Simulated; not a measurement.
# Two runs on YAu

The cell is COD entry 1510318, as deposited and not checked against the literature; nothing was relaxed. The listed cell was then made from it by scaling, straining or moving an atom.

First run: DFT, r2SCAN, all-electron LAPW, scalar-relativistic.

Command: `dft run input.yaml --threads 1 --pin off --max-ram 2048MiB --backend cpu --events-out ev --progress --plain --runs-dir out` The run took 27 s on 1 thread of Arm Neoverse V1, with other jobs on the host, peak memory 0.46 GiB.

```yaml
crystal:
  lattice:
    - [3.510899509, 0.0, 0.0]
    - [0.0, 3.510899509, 0.0]
    - [0.0, 0.0, 3.510899509]
  atoms:
    - { symbol: "Y", position: [0.5, 0.5, 0.5] }
    - { symbol: Au, position: [0.0, 0.0, 0.0] }
kpoints:
  mp_grid: { grid: [10, 10, 10] }
scf:
  occupations: { method: fermi_dirac, width: 0.05 }
hamiltonian:
  xc: r2scan
  pseudopotentials: { kind: all_electron, lapw: { basis_error: 0.001 } }
output:
  forces: true
  stress: true
  eigenvalues: true
```

Result: converged; pressure 7.07 GPa; no gap on the k mesh; 9 SCF iterations.

No spin–orbit coupling, which matters for the heavy atoms here.

The input is then changed:

```diff
@@ -8,7 +8,7 @@
     - { symbol: Au, position: [0.0, 0.0, 0.0] }
 kpoints:
-  mp_grid: { grid: [10, 10, 10] }
+  mp_grid: { grid: [8, 8, 8] }
 scf:
-  occupations: { method: fermi_dirac, width: 0.05 }
+  occupations: { method: fermi_dirac, width: 0.3 }
 hamiltonian:
   xc: r2scan
```

Task: Predict the outcome of the changed run.

Result: It converged; energy at zero smearing -2.3 meV/atom from the first run; pressure 7.06 GPa; no gap on the k mesh; 11 SCF iterations.

The results part of its log:

```
SCF 1 converged in 11 iterations: F = -609421.447684 eV  dr2 = 1.29e-8
SCF converged after 11 iterations
Free energy (F): -609421.447684 eV
Harris-Foulkes:  -609421.447684 eV  (|F-HF|=2.33e-9)
Internal energy: -609421.078709 eV  (E = F + TS)
E sigma→0 (E₀):  -609421.263197 eV
Entropy (-TS):   -0.368975 eV (-184.488 meV/atom)
Fermi energy:    18.853444 eV
--- Per-component energies (eV) ---
  E_band       = -4065.582105
  E_kinetic    = 684520.243898
  E_xc         = -12978.892902
  E_electrostatic = -1280962.429705  (all electrons and nuclei)
  E_smearing   = -0.368975  (= −TS)
  E_closure    = 0.000000  (closes the sum)
  Σ components = -609421.447684   (vs F -609421.447684, Δ=0.00e0)
  Basis errors (estimates in eV, not in F): energy 4.7e-4 per atom: plane waves 4.2e-4 (3.1e-4 summed), levels above the bands 2.1e-17, relativity 1.3e-6, radial functions 4.5e-5, core shells 7.6e-7; eigenvalues (radial functions only) 3.3e-6; not estimated: angular momenta, meshes, grids; target (lapw.basis_error) 1.0e-3; muffin-tin radii Y 1.457 Å, Au 1.584 Å
--- Forces (eV/Å), atoms counted from 1 ---
  atom   1  Y     -0.00000000     0.00000000     0.00000000
  atom   2  Au     0.00000000     0.00000000    -0.00000000
  max |Σ_I F_I| component: 1.18e-30 eV/Å
--- Stress (GPa, compression-positive) ---
        7.060293       0.000000       0.000000
        0.000000       7.060293       0.000000
        0.000000       0.000000       7.060293
  P = ⅓ Tr σ = 7.0603 GPa (70.603 kbar)
--- Band table (eV; the first three rows and the last of 35) ---
  k-point 0: bands = ["-267.9359", "-267.9359", "-267.9359", "-129.3268", "-129.3268", "-129.3247", "-129.3247", "-129.3247", "-89.7044", "-61.4717", "-61.4635", "-61.4635", "-61.4635", "-61.4570", "-61.4570", "-61.4570", "-40.4946", "-40.4946", "-40.4946", "-25.6208", "-4.8102", "-4.8102", "-4.8102", "10.6708", "12.5559", "12.5559", "13.9601", "13.9601", "13.9601", "20.0405", "20.0405", "23.8378", "23.8378", "23.8378", "24.9584", "24.9584", "24.9584", "30.8350"]
  k-point 1: bands = ["-267.9359", "-267.9359", "-267.9359", "-129.3268", "-129.3268", "-129.3247", "-129.3247", "-129.3247", "-89.7044", "-61.4717", "-61.4635", "-61.4635", "-61.4635", "-61.4570", "-61.4570", "-61.4570", "-40.4963", "-40.4945", "-40.4945", "-25.6159", "-4.8752", "-4.8064", "-4.8064", "10.9477", "12.6179", "12.7056", "13.9302", "13.9302", "13.9846", "19.8958", "19.9978", "22.6773", "22.6773", "23.7484", "24.1082", "26.3845", "26.3845", "31.7280"]
  k-point 2: bands = ["-267.9359", "-267.9359", "-267.9359", "-129.3268", "-129.3268", "-129.3247", "-129.3247", "-129.3247", "-89.7043", "-61.4717", "-61.4635", "-61.4635", "-61.4635", "-61.4570", "-61.4570", "-61.4570", "-40.5002", "-40.4942", "-40.4942", "-25.6043", "-5.0286", "-4.7973", "-4.7973", "11.6939", "12.7763", "13.1318", "13.8615", "13.8615", "14.0448", "19.2390", "19.5401", "21.4518", "21.4518", "23.4634", "23.5353", "28.4297", "28.4297", "31.1873"]
  k-point 34: bands = ["-267.9359", "-267.9359", "-267.9359", "-129.3268", "-129.3268", "-129.3247", "-129.3247", "-129.3247", "-89.7039", "-61.4718", "-61.4634", "-61.4634", "-61.4634", "-61.4570", "-61.4570", "-61.4570", "-40.5038", "-40.5038", "-40.5038", "-25.5315", "-5.1170", "-5.1170", "-5.1170", "13.3343", "13.3343", "13.3343", "14.7801", "14.7801", "16.8460", "16.8460", "16.8460", "18.8471", "24.8561", "24.8561", "26.7471", "26.7471", "26.7471", "29.4867"]
```
